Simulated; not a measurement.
# LiPt: how the settings move a single-point run

Question: which choices in the input matter for LiPt?

Method: reference: DFT, r2SCAN, all-electron PAW with datasets made for the crystal, scalar-relativistic.

1 further run of the same task is left out (it didn't finish).

## 1. The starting structure

The structure is hexagonal, space group P-6m2 (No. 187). Conventional cell: a = 2.746 Å, b = 2.746 Å, c = 4.170 Å, α = 90.00°, β = 90.00°, γ = 120.00°. Li (site symmetry -6m2) is surrounded by 6 Pt at 2.62 Å and 6 Li at 2.75 Å. Pt (site symmetry -6m2) is surrounded by 6 Li at 2.62 Å and 6 Pt at 2.75 Å.

Structure file:

```xyz
2
Lattice="2.7463 0.0000 0.0000 -1.3731 2.3783 0.0000 0.0000 0.0000 4.1705" Properties=species:S:1:pos:R:3 pbc="T T T"
Li    0.0000    0.0000    2.0852
Pt    1.3731    0.7928    0.0000
```

## 2. Baseline

Input file input.yaml:

```yaml
crystal:
  lattice:
    - [2.746276649, 0.0, 0.0]
    - [-1.3731383245, 2.3783453438, 0.0]
    - [0.0, 0.0, 4.17046502]
  atoms:
    - { symbol: Li, position: [0.0, 0.0, 0.5] }
    - { symbol: Pt, position: [0.6666666667, 0.3333333333, 0.0] }
kpoints:
  mp_grid: { grid: [13, 13, 7] }
scf:
  occupations: { method: fermi_dirac, width: 0.05 }
hamiltonian:
  xc: r2scan
  pseudopotentials: { kind: all_electron, datasets: crystal }
output:
  forces: true
  stress: true
  eigenvalues: true
  efg: { contact_densities: true }
```

Run with:

```console
dft run input.yaml --threads 1 --pin off --max-ram 2048MiB --backend cpu --events-out ev --progress --plain --runs-dir out
```

## 3. Variant: mp_grid.shift [0.5, 0.5, 0.5], dispersion d3bj, xc_grid 3

input.yaml, as its differences from that of step 2:

```diff
@@ -9,3 +9,3 @@
 kpoints:
-  mp_grid: { grid: [13, 13, 7] }
+  mp_grid: { grid: [13, 13, 7], shift: [0.5, 0.5, 0.5] }
 scf:
@@ -15,2 +15,3 @@
   pseudopotentials: { kind: all_electron, datasets: crystal }
+  dispersion: d3bj
 output:
@@ -20 +21,3 @@
   efg: { contact_densities: true }
+basis:
+  xc_grid: 3
```

Q: Predict the outcome of this session. Wanted: for each run, ending; energy change; pressure; gap; force.

**Answer**, as computed:

```csv
run,ending,energy change,pressure (GPa),gap (eV),force (eV/Å),cycles,time
reference,converged,0,-0.1,0.00,0.00,12,9.7 s
"1: mp_grid.shift [0.5, 0.5, 0.5], dispersion d3bj, xc_grid 3",converged,-244.9 meV/atom (offset of the dispersion model),-3.4,0.00,0.00,11,17 s
```

Residual by cycle in the longest SCF loop of each run; runs are numbered as in the table. The quantity is the density residual dr2, in eV.

```csv
cycle,reference,run 1
1,3.57,3.16
2,2.1,0.573
3,26.7,0.0445
4,0.0321,0.0563
5,0.692,0.187
6,9.4e-4,0.00166
7,3.1e-5,4.6e-4
8,2.9e-6,2.0e-5
9,6.0e-7,1.3e-7
10,8.2e-8,7.8e-8
11,3.1e-8,2.2e-10
12,6.9e-10,-
```

What this shows: The energy moves by -244.9 meV/atom, nearly all of it the dispersion term itself (-234.6 meV/atom); that offset belongs to the model and is no gain or loss of stability; the pressure goes from -0.1 to -3.4 GPa. The damping parameters are borrowed, as the log notes.

Cost: of two timed runs behind this (inputs of 2 atoms), the shorter took 9.7 s of wall time and the longer 17 s, on one thread of AMD EPYC 9R45 (Zen 5). The hosts were shared, so the times are rough. The program was a development build.
